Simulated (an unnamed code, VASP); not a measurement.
# Cross-check of Sn24NO47 (N_O) between VASP and the unnamed code, part 2 of 2

One calculation is typed for both programs; each brings its own data sets. How far apart do they land? Of the first pair: The structure shown is the start of the unnamed-code relaxation below; VASP solves that cell, so the two are compared at the walk's first step.

VASP 6.6.1 and the unnamed code.

So far: The structure; the unnamed code: relaxation, r2SCAN.

## Step 3: VASP: single point, r2SCAN, start cell, pair 1

Level of this step: r2SCAN, spin-polarised from a ferromagnetic start; plane waves and PAW (Sn_d, O, N) (VASP).

The same cell, functional and mesh now go to VASP, with its own data sets.

Lines of VASP's logs that name or quote its potential files are left out.

File INCAR:

```
SYSTEM = Sn24NO47
PREC = Accurate
ENCUT = 580
EDIFF = 1E-06
NELM = 200
ISMEAR = 0
SIGMA = 0.01
LREAL = Auto
ALGO = Normal
METAGGA = R2SCAN
LASPH = .TRUE.
NBANDS = 368
ISPIN = 2
MAGMOM = 0 -0 -0 0 0 0 -0 0 -0 -0 -0 -0 0 0 -0 -0 0 -0 0 -0 -0 -0 0 -0 -0 0 -0 0 0 -0 0 0.01 -0 0 0 0.01 0 -0 0 0 0 0.01 0.01 0 -0 0.01 0.01 0 0 0 0 0 0 -0 -0 0 0 -0 -0 -0 0 0 -0 0 -0 0.01 0 -0 0 0.01 0 0.73
LORBIT = 11
LWAVE = .FALSE.
LCHARG = .FALSE.
ISIF = 2
ISYM = 0
NUPDOWN = 1
GGA_COMPAT = .FALSE.
LMIXTAU = .TRUE.
NCORE = 2
```

File POSCAR:

```
Sn24NO47
1.0
    9.5155030731      0.0000000000      0.0000000000
    0.0000000000      9.5155030731      0.0000000000
    0.0000000000      0.0000000000      9.6020443945
Sn O N
24 47 1
Direct
    0.2497143852      0.2477478050      0.1713627778
    0.9954415442      0.9977919192      0.0013857466
    0.2549673918      0.2508842656      0.5014544614
    0.0010880139      0.9959841325      0.3365137535
    0.2471102139      0.2491004398      0.8290766709
    0.9984697604      0.0023196882      0.6710860454
    0.2463625919      0.7532278583      0.1646946145
    0.9991465506      0.4997379501      0.0051315114
    0.2544473983      0.7484497609      0.4976910962
    0.9970225431      0.4982304103      0.3372492218
    0.2541623897      0.7529501010      0.8345798739
    0.9960054661      0.4988903859      0.6698659927
    0.7471259213      0.2497461229      0.1710185803
    0.5020925287      0.9984480064      0.9954778380
    0.7496354050      0.2492630166      0.5051430509
    0.5001095542      0.9947613910      0.3329418058
    0.7510344902      0.2550373828      0.8322639088
    0.5006779950      0.9988463038      0.6616311838
    0.7466618365      0.7460060646      0.1659549711
    0.5040842258      0.5001265791      0.0032737820
    0.7486986180      0.7549047008      0.4986481840
    0.4982288339      0.4954140589      0.3314946140
    0.7533552293      0.7539410103      0.8342316147
    0.4968451971      0.5038148759      0.6684126563
    0.1017291459      0.4006318921      0.1664621548
    0.3995605877      0.0931573447      0.1656807587
    0.1524852642      0.1499895475      0.9957395531
    0.3441309382      0.3439091948      0.0030517459
    0.0998224679      0.4000301372      0.4966903718
    0.3983675872      0.0994475009      0.5007444043
    0.1573045575      0.1506988111      0.3314350433
    0.3463643461      0.3435920282      0.3372171453
    0.0919498416      0.4039089652      0.8342927476
    0.3985460328      0.0998403335      0.8329874005
    0.1493916810      0.1494568379      0.6682161357
    0.3500568466      0.3464868830      0.6708881708
    0.1019878815      0.9031224029      0.1683811211
    0.4046010989      0.5932319034      0.1634494630
    0.1483495921      0.6505739058      0.0007024546
    0.3496218723      0.8430945730      0.9976951783
    0.0983259627      0.9015321559      0.4951597602
    0.1558136221      0.6572101288      0.3320935489
    0.3489061981      0.8430220597      0.3305246122
    0.1007172183      0.9024805030      0.8370098773
    0.4032384805      0.5998451113      0.8289453447
    0.1580191807      0.6524701797      0.6653081091
    0.3418275392      0.8468314222      0.6673818342
    0.5927859995      0.3998785950      0.1668780037
    0.9064131380      0.0931479916      0.1658342676
    0.6561184366      0.1571227489      0.0006810008
    0.8493637108      0.3437322204      0.9966698758
    0.5931135702      0.4063162999      0.5010367378
    0.9001511464      0.0996005143      0.5035788007
    0.6547198768      0.1481150276      0.3323577635
    0.8497725173      0.3458437221      0.3290505511
    0.5996501663      0.4065729337      0.8305714567
    0.9026484395      0.1001067408      0.8375414307
    0.6495353900      0.1500895947      0.6639526686
    0.8426135684      0.3466191934      0.6638724774
    0.5927945119      0.9015896410      0.1639037413
    0.9047249456      0.6007826340      0.1634642515
    0.6546744772      0.6483557362      0.0018289855
    0.8504787333      0.8438143457      0.0022977398
    0.5952760413      0.9078292481      0.5009610248
    0.9079278241      0.5969301840      0.5017263826
    0.6479900172      0.6540572739      0.3345936415
    0.8469146548      0.8435307033      0.3294492162
    0.5979164692      0.9025912696      0.8384518618
    0.8994193932      0.5966749163      0.8371546381
    0.6581006755      0.6518644314      0.6663942320
    0.8516395757      0.8461387630      0.6643305048
    0.4071922388      0.5946556852      0.5020222571
```

File KPOINTS:

```
Points of the shifted mesh
1
Reciprocal
 0.2500000000  0.2500000000  0.2500000000 1
```

The projector-augmented-wave data sets are Sn_d, O and N (PBE family, release 64).

The run is started by

```
$ mpirun -np 8 vasp_std
```

Numbers of over 12 decimals in the logs are rounded to 6 here.

What it wrote:

```text
[banner, memory and clock lines left out]
running    8 mpi-ranks, on    1 nodes
[...]
|                                                                             |
|               ----> ADVICE to this user running VASP <----                  |
|                                                                             |
|     You enforced a specific xc type in the INCAR file but a different       |
|     [... a line on the potential file left out ...]
|     I HOPE YOU KNOW WHAT YOU ARE DOING!                                     |
|                                                                             |

 LDA part: xc-table for (None), standard interpolation
 POSCAR, INCAR and KPOINTS ok, starting setup
[...]
entering main loop
       N       E                     dE             d eps       ncg     rms          rms(c)
DAV:   1     0.142302454238E+05    0.14230E+05   -0.25167E+05  1472   0.293E+03
DAV:   2     0.261585656415E+04   -0.11614E+05   -0.11113E+05  1472   0.928E+02
DAV:   3    -0.750812827148E+03   -0.33667E+04   -0.31900E+04  1520   0.373E+02
DAV:   4    -0.121097273378E+04   -0.46016E+03   -0.44797E+03  1696   0.145E+02
[...]
DAV:  22    -0.101245997491E+04   -0.14532E-05   -0.16949E-06   904   0.511E-03    0.941E-04
DAV:  23    -0.101245997733E+04   -0.24174E-05   -0.32634E-07   912   0.291E-03    0.495E-04
DAV:  24    -0.101245997734E+04   -0.13766E-07   -0.15597E-07   784   0.103E-03
   1 F= -.10124600E+04 E0= -.10124600E+04  d E =-.147187E-15  mag=     1.0000
```

From OUTCAR (step 3):

```text
  FREE ENERGIE OF THE ION-ELECTRON SYSTEM (eV)
  ---------------------------------------------------
  free  energy   TOTEN  =     -1012.4599773448 eV

  energy  without entropy=    -1012.4599773448  energy(sigma->0) =    -1012.45997734

 magnetization (x)
# of ion       s       p       d       tot
------------------------------------------
    1       -0.000   0.000   0.000   0.001
    2       -0.000  -0.000   0.000  -0.000
    3       -0.000  -0.000  -0.000  -0.001
    4        0.000  -0.000   0.000   0.000
    5       -0.000   0.000   0.001   0.001
    6        0.000  -0.000   0.000   0.000
    7       -0.000  -0.000   0.000  -0.000
    8       -0.000   0.000   0.000   0.000
    9       -0.005  -0.010   0.000  -0.015
   10       -0.000  -0.000   0.000  -0.000
   11       -0.000  -0.000   0.000  -0.000
   12       -0.000  -0.000   0.000  -0.000
   13        0.000   0.000  -0.000   0.000
[...]
--------------------------------------------------
tot          0.009   0.661   0.005   0.676
```

The run ends at a pressure of 2.72 GPa, with forces up to 2.6 eV/Å.

## Step 4: Comparison

Known differences besides the potentials themselves: VASP starts from the moments at which the unnamed code ended; VASP keeps PBE cores, the unnamed code makes them for the functional; fixed occupations in the unnamed code, narrow Gaussian smearing in VASP; the cutoff is 500 eV in the unnamed code and 580 eV in VASP (PREC = Accurate, projectors in real space). Total energies have different zeros and are not compared.

Forces on 8 of the 72 atoms, those with the largest forces and the largest differences (eV/Å; atoms numbered as in POSCAR):

| atom | unnamed code x, y, z | VASP x, y, z |
| --- | --- | --- |
| Sn1 | -0.016, -0.321, -1.923 | -0.010, -0.326, -1.961 |
| Sn5 | -0.292, 0.291, 1.995 | -0.310, 0.323, 2.022 |
| Sn14 | -0.923, 1.347, 1.113 | -0.956, 1.396, 1.146 |
| Sn15 | -0.940, 0.294, -1.840 | -0.964, 0.318, -1.919 |
| Sn18 | -1.426, 0.537, 1.961 | -1.465, 0.535, 2.031 |
| Sn20 | -1.490, -0.683, -1.514 | -1.520, -0.707, -1.587 |
| O38 | -0.573, 0.682, 0.377 | -0.632, 0.741, 0.400 |
| O52 | 1.326, -1.356, -0.085 | 1.370, -1.400, -0.076 |

The forces differ by 28 meV/Å r.m.s., which is 3.9 % of the r.m.s. force of 0.725 eV/Å (both taken over all components). Moments aren't recorded for both runs of this pair, so they may hold unlike magnetic states.

## Step 5: unnamed code: relaxation, r2SCAN

This run makes the geometry at which the two programs are then compared.

The structure compared here is the end of the unnamed-code relaxation.

This is the run of step 2 again, met here at its other cell.

## Step 6: VASP: single point, r2SCAN, relaxed atoms in a fixed cell, pair 2

The same cell, functional and mesh now go to VASP, with its own data sets.

INCAR is that of step 3.

File POSCAR:

```
Sn24NO47
1.0
    9.5155030700      0.0000000000      0.0000000000
    0.0000000000      9.5155030700      0.0000000000
    0.0000000000      0.0000000000      9.6020443900
Sn O N
24 47 1
Direct
    0.2500089254      0.2492762623      0.1666158885
    0.0007167767      0.9987080823      0.0001335755
    0.2496780692      0.2481958551      0.5001115915
    0.9993478759      0.0000648090      0.3326459356
    0.2500501962      0.2493953771      0.8335777334
    0.9993516723      0.0001367566      0.6676233991
    0.2503519169      0.7491087198      0.1667483596
    0.0000664570      0.4995142500      0.0001115551
    0.2458827109      0.7535992806      0.5001565052
    0.0000432858      0.4993395803      0.3332109648
    0.2503770865      0.7491613435      0.8335285943
    0.0000135239      0.4993997278      0.6670248972
    0.7506469462      0.2488256697      0.1665493679
    0.4999764747      0.9994357900      0.0001261856
    0.7508774125      0.2486060839      0.5001244395
    0.5001607690      0.9994350943      0.3332235647
    0.7506439543      0.2488869044      0.8337045952
    0.5001354244      0.9994911927      0.6670493633
    0.7500587803      0.7493581901      0.1666401233
    0.4994973825      0.4999169269      0.0001100975
    0.7513147485      0.7498174960      0.5001226766
    0.5021703550      0.4971946458      0.3318218056
    0.7501110036      0.7494380819      0.8336142233
    0.5022643944      0.4973113568      0.6684269424
    0.0975363619      0.4026387013      0.1666966487
    0.4035168579      0.0970868963      0.1666172532
    0.1530332495      0.1522684789      0.0000864618
    0.3472324631      0.3462802255      0.0001226898
    0.0985961707      0.4034155457      0.5001375066
    0.4032095549      0.0961756901      0.5001121043
    0.1524572086      0.1523191943      0.3332618404
    0.3471419876      0.3453701186      0.3337487993
    0.0975924279      0.4027140978      0.8335551883
    0.4035801427      0.0971915065      0.8336538184
    0.1524875592      0.1523561927      0.6670521626
    0.3471457060      0.3455012012      0.6663872460
    0.0971184360      0.9024664619      0.1668382810
    0.4032374391      0.5961547899      0.1658786748
    0.1525702946      0.6527539269      0.0001371069
    0.3468275396      0.8468385615      0.0001228016
    0.0952581972      0.9042244747      0.5001299716
    0.1504155838      0.6541576525      0.3325790749
    0.3455552751      0.8488197049      0.3325891063
    0.0970732930      0.9024573470      0.8334328396
    0.4032572472      0.5962063204      0.8343557183
    0.1504867552      0.6541047556      0.6677317749
    0.3454638752      0.8489546814      0.6676703732
    0.5977605946      0.4017303054      0.1658192542
    0.9031516573      0.0962790670      0.1660924390
    0.6533992612      0.1518946957      0.0001406751
    0.8476853074      0.3460117038      0.0001204995
    0.5995722941      0.3999472267      0.5001320820
    0.9029948474      0.0963262272      0.5001351241
    0.6538033147      0.1514035020      0.3330795578
    0.8481293944      0.3456076248      0.3330829437
    0.5977273505      0.4017250242      0.8344172623
    0.9030866710      0.0962357094      0.8341691726
    0.6537869271      0.1514637354      0.6671927364
    0.8481817307      0.3455987835      0.6671772075
    0.5969276022      0.9019986154      0.1666780229
    0.9022059108      0.5957852870      0.1666356872
    0.6531263339      0.6522256846      0.0001411978
    0.8472247341      0.8463134455      0.0001514831
    0.5962212344      0.9010562615      0.5001570184
    0.9032130033      0.5962089523      0.5001284870
    0.6538678335      0.6523836799      0.3338834215
    0.8471676324      0.8469039167      0.3331898305
    0.5969026878      0.9019962751      0.8335648581
    0.9021968604      0.5957981403      0.8336611969
    0.6539830104      0.6523814041      0.6664421310
    0.8472224239      0.8468917810      0.6670354955
    0.4014630765      0.5979076923      0.5001167696
```

KPOINTS is that of step 3.

The run is started by

```
$ mpirun -np 8 vasp_std
```

What it wrote:

```text
[banner, memory and clock lines left out]
running    8 mpi-ranks, on    1 nodes
[...]
[... a notice as in an earlier step ...]

 LDA part: xc-table for (None), standard interpolation
 POSCAR, INCAR and KPOINTS ok, starting setup
[...]
entering main loop
       N       E                     dE             d eps       ncg     rms          rms(c)
DAV:   1     0.142550714107E+05    0.14255E+05   -0.25103E+05  1472   0.293E+03
DAV:   2     0.260287211195E+04   -0.11652E+05   -0.11148E+05  1472   0.928E+02
DAV:   3    -0.762298759516E+03   -0.33652E+04   -0.31823E+04  1528   0.373E+02
DAV:   4    -0.121350148186E+04   -0.45120E+03   -0.44017E+03  1712   0.144E+02
[...]
DAV:  22    -0.101434218750E+04   -0.17947E-05   -0.48339E-07   824   0.267E-03    0.887E-04
DAV:  23    -0.101434218943E+04   -0.19306E-05   -0.27197E-07   800   0.198E-03    0.493E-04
DAV:  24    -0.101434219033E+04   -0.89717E-06   -0.26541E-07   792   0.197E-03
   1 F= -.10143422E+04 E0= -.10143422E+04  d E =-.968545E-33  mag=     1.0000
```

From OUTCAR (step 6):

```text
  FREE ENERGIE OF THE ION-ELECTRON SYSTEM (eV)
  ---------------------------------------------------
  free  energy   TOTEN  =     -1014.3421903276 eV

  energy  without entropy=    -1014.3421903276  energy(sigma->0) =    -1014.34219033

 magnetization (x)
# of ion       s       p       d       tot
------------------------------------------
    1        0.000   0.000   0.000   0.001
    2       -0.000  -0.000   0.000  -0.000
    3       -0.000  -0.000  -0.000  -0.001
    4        0.000  -0.000   0.000   0.000
    5        0.000   0.000   0.000   0.001
    6        0.000  -0.000   0.000   0.000
    7       -0.000  -0.000   0.000  -0.000
    8        0.000   0.000   0.000   0.000
    9       -0.005  -0.010   0.000  -0.015
   10       -0.000  -0.000   0.000  -0.000
   11       -0.000  -0.000   0.000  -0.000
   12       -0.000  -0.000   0.000  -0.000
   13        0.000   0.000   0.000   0.000
[...]
--------------------------------------------------
tot          0.011   0.654   0.002   0.667
```

The run ends at a pressure of 1.84 GPa, with forces up to 0.053 eV/Å.

## Step 7: Differences

What differs besides the data sets and the points named for the pairs above, as far as they apply: site moments are counted in spheres of each program's own size. Total energies have different zeros and are not compared.

Both answers:

| quantity | unnamed code | VASP | difference |
| --- | --- | --- | --- |
| total moment, fixed by the input (μB) | 1.00 | 1.00 | 0.00 |
| moment on N72 (μB) | 0.72 | 0.63 | +0.10 |

The largest component of a force difference here is 38 meV/Å.

## Step 8: What came out

- r.m.s. force difference (single point, r2SCAN, start cell, pair 1): 3.9 % of the r.m.s. force
- r.m.s. force difference (single point, r2SCAN, relaxed atoms in a fixed cell, pair 2): 15 meV/Å

**Reading.** The r.m.s. force difference is 3.9 % of the r.m.s. force (single point, r2SCAN, start cell, pair 1), beyond the 3 % picked in this series as the mark of a large difference. What causes the difference of the single point, r2SCAN, start cell, pair 1 pair stays open here. What causes the difference of the single point, r2SCAN, relaxed atoms in a fixed cell, pair 2 pair stays open here. Such differences can come from data sets, numerical settings and the points named under the comparisons, not from the functional's error against experiment.

[Lines on the potential files, build, host, timing and source positions are cut from VASP's logs without a mark.]

[Logs are printed without paths, hosts, clocks, repeated set-up lines and the standing remarks that a program may print on its own settings, such as how far it seeks lower states.]

[Hosts, paths, dates, database ids (printed as entryN), source tags and the programs' standing remarks are cut or masked in the printed files.]

[VASP runs that did not converge can be left out without a line of their own.]
